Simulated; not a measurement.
Crystal: B2W.

```
W B
1.0
     3.02000    0.00000    0.00000
    -1.51000    2.61540    0.00000
     0.00000    0.00000    3.05000
W B
1 2
Direct
  0.00000 0.00000 0.00000
  0.66667 0.33333 0.50000
  0.33333 0.66667 0.50000
```

Program: an electronic-structure code. Alike in all runs: task projected density of states; potentials or basis built-in PAW; no spin polarisation; cell as given; k mesh 6 × 6 × 5; smearing fermi-dirac 0.05 eV; the mesh is coarse, so values aren't converged.

Problem. Order these runs on this cell by their pressure, lowest first.
A. level PBE0; cutoff (eV) 420
B. level r2SCAN; cutoff (eV) 500
C. level LDA; cutoff (eV) 420
D. level r2SCAN0; cutoff (eV) 500

Solution. C (21.7 GPa), D (26.1 GPa), A (29.2 GPa), B (32.1 GPa).

Caveats: all runs use coarse meshes; the PAW data sets come from PBE, with cores solved anew for the run's functional, which leaves a small shift of forces and pressure; the density of states is complete only up to the lowest level of the last band computed; the pressure on the cell as given is tens of GPa (some runs); the thresholds are loose for stress (some runs).

Cost: 4 timed runs behind this (inputs of 3 atoms) needed 1.1 to 17 s of wall time each, on 2 threads of Arm Neoverse V1. Launch command: `dft run input.yaml --threads 2 --pin off --max-ram 5632MiB --backend cpu --events-out ev --progress --plain --runs-dir out`. The hosts were shared, and the program was a development build.
